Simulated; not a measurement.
## Straining LiPt

These are results of an electronic-structure code, DFT PBEsol, scalar-relativistic, plane waves, PAW, not measurements. (420 eV cutoff, 18×18×10 k-mesh, Gaussian smearing of 0.10 eV, no spin polarisation)

Reference structure (relaxed):

```
CELL_PARAMETERS angstrom
2.71960 0.00000 0.00000
-1.35980 2.35524 0.00000
0.00000 0.00000 4.20635
ATOMIC_POSITIONS crystal
Li 0.00000 0.00000 0.50000
Pt 0.66667 0.33333 0.00000
```

Deformation: shear that moves c along a by the strain times its height over the a-b plane, the cell held and the atoms relaxed, all within the symmetry that the strain leaves. Energies are extrapolated to zero smearing.

Spin–orbit coupling is left out, which can shift energies with elements as heavy as these.

Task: Give the structure at +9.0 %.

Result:
```
CELL_PARAMETERS angstrom
2.71960 0.00000 0.00000
-1.35980 2.35524 0.00000
0.37857 0.00000 4.20635
ATOMIC_POSITIONS crystal
Li 0.99572 0.99144 0.50000
Pt 0.67095 0.34190 0.00000
```
Space group C2 (5), 8.8 meV/atom over the relaxed crystal.

Wall-clock times with 2 atoms in the input, where recorded: PBEsol single point, 6.8 s; PBEsol relaxation (5 runs), 26 to 41 s each. They ran on one thread (processor not recorded). The times give a sense of scale, and aren't a controlled comparison. The program was a development build.
